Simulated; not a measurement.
The system is NbRh.

```
Rh Nb
1.0
     2.84200    0.00000    0.00000
     0.00000    2.84200    0.00000
     0.00000    0.00000    3.80900
Rh Nb
1 1
Direct
  0.50000 0.50000 0.50000
  0.00000 0.00000 0.00000
```

Base run:

```yaml
Program: an electronic-structure code
Functional: BLYP
Potentials_or_basis: built-in PAW
Cutoff: 420 eV
Density_cutoff: 1680 eV
k_mesh: 9 × 9 × 7
Occupations: fermi-dirac, width 0.05 eV
Spin: no spin polarisation
```

Its results: band gap on the k mesh none (metal or under the smearing width); pressure 17.2 GPa.

The run is repeated on the same cell with these changes: functional from BLYP to LDA. What comes out?

Band gap on the k mesh none (metal or under the smearing width); pressure -6.0 GPa.

LDA binds more tightly than BLYP, so the same cell stands under less pressure.

Caveats: the PAW data sets come from PBE, with cores solved anew for the run's functional, which leaves a small shift of forces and pressure; the potentials were made for another functional, which shifts forces and pressure (some runs); so large a pressure means that the cell lies far from this level's equilibrium, or that cutoff or potentials fall short (some runs).

Not every run made on this cell is shown here.

Wall time of the runs with 2 atoms in the input: BLYP band structure, 2.1 s on 2 threads of Arm Neoverse V1; LDA band structure, 2.5 s on 2 threads of Arm Neoverse V2. This isn't a like-for-like benchmark. The hosts were shared, and the program was a development build.
